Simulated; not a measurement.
**Calculated gradients around a point defect for Al2O3 with Ge replacing Al**

Defect: Ge replacing Al, cell charge +1, 40 atoms; a supercell of Al2O3 (corundum type, R-3c) built from a Materials Project structure (computed, not necessarily an observed phase), with the ions relaxed around the defect (PBE).

```
CELL_PARAMETERS angstrom
-4.80503 -2.77418 4.37208
4.80503 -2.77418 4.37208
0.00000 5.54837 4.37208
ATOMIC_POSITIONS crystal
Ge 0.64799 0.64799 0.64799
Al 0.14801 0.14865 0.64531
Al 0.14865 0.64531 0.14801
Al 0.64531 0.14801 0.14865
Al 0.85665 0.85665 0.85665
Al 0.34728 0.35146 0.85369
Al 0.35146 0.85369 0.34728
Al 0.85369 0.34728 0.35146
Al 0.14882 0.14882 0.14882
Al 0.64660 0.64672 0.14673
Al 0.64672 0.14673 0.64660
Al 0.14673 0.64660 0.64672
Al 0.35218 0.35218 0.35218
Al 0.85638 0.85475 0.34705
Al 0.85475 0.34705 0.85638
Al 0.34705 0.85638 0.85475
O 0.40380 0.59709 0.24978
O 0.90334 0.09755 0.24881
O 0.90080 0.59580 0.75265
O 0.40354 0.09794 0.74977
O 0.40519 0.75225 0.59559
O 0.90130 0.24887 0.59811
O 0.90279 0.74871 0.09817
O 0.40265 0.25051 0.09672
O 0.59709 0.24978 0.40380
O 0.09794 0.74977 0.40354
O 0.09755 0.24881 0.90334
O 0.59580 0.75265 0.90080
O 0.24978 0.40380 0.59709
O 0.75265 0.90080 0.59580
O 0.74977 0.40354 0.09794
O 0.24881 0.90334 0.09755
O 0.75225 0.59559 0.40519
O 0.25051 0.09672 0.40265
O 0.24887 0.59811 0.90130
O 0.74871 0.09817 0.90279
O 0.59559 0.40519 0.75225
O 0.09817 0.90279 0.74871
O 0.09672 0.40265 0.25051
O 0.59811 0.90130 0.24887
```

Sites (sets of like atoms) are named by element and the number of their first atom in this list.

The defect sits at fractional position (0.6480, 0.6480, 0.6480).

Computed with an electronic-structure code: DFT, PBE, plane waves and PAW, scalar-relativistic, 420 eV cutoff, Γ-centred 3×3×3 k-points, Fermi–Dirac smearing 0.01 eV, cell charge +1.

V_zz is the principal component of the electric field gradient with the largest magnitude, η = (V_xx − V_yy)/V_zz and C_Q = eQV_zz/h.

Moments used: Q(73Ge) = -196.0 mb; Q(17O) = -25.58 mb; Q(27Al) = 146.6 mb.

The last gradient column comes from a run on the pure host: its own cell of 10 atoms at the same lattice, PBE, 7×7×7 k-points, ions relaxed with PBE. Small differences can come from the two k-meshes.

(1) What gradients do the nuclei at and around the defect feel?

Answers

(1) The run is not spin-polarised.

```tsv
site	atoms alike	distance (Å)	V_zz (10²¹ V/m²)	η	C_Q (MHz)	V_zz (η) in the pure host
Ge	1	0.00	1.83	0.00	-8.69	Al 0.54 (0.00)
O21	3	1.87	7.43	0.70	-4.60	-4.00 (0.52)
O19	3	1.98	-4.81	0.80	2.98	-4.00 (0.52)
Al5	1	2.74	1.12	0.00	3.97	0.54 (0.00)
Al14	3	2.87	0.60	0.83	2.12	0.54 (0.00)
O22	3	3.25	-3.83	0.48	2.37	-4.00 (0.52)
Al6	3	3.28	-0.52	0.78	-1.85	0.54 (0.00)
O17	3	3.46	-3.86	0.54	2.39	-4.00 (0.52)
Al10	3	3.52	1.16	0.48	4.09	0.54 (0.00)
O20	3	3.60	-4.08	0.58	2.52	-4.00 (0.52)
Al13	1	3.88	0.51	0.00	1.80	0.54 (0.00)
O23	3	3.90	-3.92	0.52	2.43	-4.00 (0.52)
O18	3	4.48	-3.86	0.51	2.39	-4.00 (0.52)
Al9	1	5.96	0.43	0.00	1.53	0.54 (0.00)
```

The nearest sites are listed, then the nearest (where missing) and the farthest of each element: 14 of 16 sites, with |V_zz| up to 3.95 on the others.

Against the pure host, among the host's own atoms, the gradient tensor moves most on O21 at 1.87 Å, by 5.38 along its most changed direction (V_zz from -4.00 to 7.43, now along another axis); on Al9, the farthest listed (5.96 Å), it moves by 0.10. On O21 and Al6 the largest value lies along another axis than in the host, so the two V_zz can't be compared directly.

The impurity has 6 O at 1.87–1.98 Å.

The defect repeats with the cell of 40 atoms, so it feels its images. Al10, O23 and Al9 lie about as near to a second image as to the first, so V_zz and η there (zeros too) aren't those beside a lone defect. The relaxation keeps the site symmetry 3 of the start, so the impurity can move only along its axis; a start off the site could end lower. A uniform background compensates the cell's charge.

Of two timed runs behind this (inputs of 10 to 40 atoms), the shorter took 26 s of wall time and the longer 78 s, on one thread of AMD EPYC 9R45 (Zen 5) or Arm Neoverse N1. Launch command: `dft run input.yaml --threads 1 --pin off --max-ram 3072MiB --backend cpu --events-out ev --progress --plain --runs-dir out`. The machines were shared with other jobs. The program was a development build.
